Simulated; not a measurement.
A (100) slab of MgPd (Pm-3m (No. 221)), 8 planes, outer planes Mg (top) and Pd (bottom), with 8 atoms (Mg4Pd4) in a surface cell of A = 10.151 Å², as cut from the bulk:

```xyz
8
Lattice="3.1861 0.0000 0.0000 0.0000 3.1861 0.0000 0.0000 0.0000 26.1512" Properties=species:S:1:pos:R:3 pbc="T T T"
Pd    1.5930    1.5930    7.5000
Mg    0.0000    0.0000    9.0930
Pd    1.5930    1.5930   10.6861
Mg    0.0000    0.0000   12.2791
Pd    1.5930    1.5930   13.8721
Mg    0.0000    0.0000   15.4652
Pd    1.5930    1.5930   17.0582
Mg    0.0000    0.0000   18.6512
```

Level of theory: DFT PBE, scalar-relativistic, plane waves, PAW. Cutoff 420 eV; k points 11×11×1 on the computed 8-atom cell (Γ-centred); Gaussian smearing, width 0.10 eV; no spin polarisation. A dipole correction removes the field between periodic images along c.

Against the same 8 atoms in the bulk, the slab as cut lies 1.890 eV higher and the relaxed slab 1.813 eV higher.

(1) Work out the surface energy before and after relaxation.

(2) What is the ideal work of this cut, per area?

Results:

(1) The slab has two faces, so γ = (E_slab − N·E_bulk)/(2A), the mean of both. As cut: 1.890/(2 × 10.151) = 0.0931 eV/Å², and 1 eV/Å² = 16.02 J/m², so γ = 1.49 J/m². Relaxed: 1.813/(2 × 10.151) = 0.0893 eV/Å² = 1.43 J/m². Relaxation recovers 4 % of the cost of cutting.

(2) Griffith's ideal work is 2γ: 2.98 J/m² if the new faces stay rigid, 2.86 J/m² if they relax. One thickness was run, 8 planes, so γ can still shift with it.

Wall-clock times, where recorded: PBE cell relaxation (2 atoms), 4.3 s on 2 threads; PBE single point (2 runs, 2 to 8 atoms), 1.5 to 51 s each on one thread; PBE relaxation (8 atoms), 2.6 min on one thread. They ran on Intel Xeon 6975P-C (Granite Rapids) or Intel Xeon Platinum 8488C (Sapphire Rapids), where recorded. Each time covers all that its run computed. Some hosts were shared, and the program was a development build.
